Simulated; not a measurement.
Crystal: Cu3SbS4.

```
Sb Cu S
1.0
    -2.69555    2.69555    5.38165
     2.69555   -2.69555    5.38165
     2.69555    2.69555   -5.38165
Sb Cu S
1 3 4
Direct
  0.00000 0.00000 0.00000
  0.50000 0.50000 0.00000
  0.75000 0.25000 0.50000
  0.25000 0.75000 0.50000
  0.87469 0.38315 0.00000
  0.12531 0.12531 0.50846
  0.38315 0.87469 0.00000
  0.61685 0.61685 0.49154
```

Base run:

| Item | Value |
| --- | --- |
| Program | unnamed code |
| Functional | PBE |
| Potentials or basis | built-in PAW |
| Cutoff | 420 eV (not typed: the program's choice for these potentials) |
| k mesh | 5 × 5 × 5 |
| Occupations | fermi-dirac, width 0.05 eV |
| Spin | no spin polarisation |
| Hubbard terms | Cu d U = 5 eV |

Its results: band gap on the k mesh 0.31 eV, direct; pressure 2.9 GPa; largest force 0.255 eV/Å.

The run is repeated on the same cell with these changes: hubbard terms from Cu d U = 5 eV to Cu d U = 2 eV. What comes out?

Band gap on the k mesh none (metal or under the smearing width); pressure 2.4 GPa; largest force 0.561 eV/Å.

Caveats: odd divisions of the mesh miss points on the zone boundary, where band edges often lie, so the gap on the mesh can be too wide (some runs); spin-orbit coupling is left out, which moves the levels of the heavy elements (some runs); the run has no spin polarisation (some runs); U without spin polarisation on a metal has little footing (some runs).

A k mesh can miss the band edges.

Time and hardware: of two timed runs behind this (PBE+U single point; inputs of 8 atoms), the shorter needed 6.3 s of wall time and the longer 7.2 s, on 4 threads of Arm Neoverse V2. Launch command: `dft run input.yaml --threads 4 --pin off --max-ram 11264MiB --backend cpu --events-out ev --progress --plain --runs-dir out`. The hosts were shared, so the times are rough. The program was a development build.
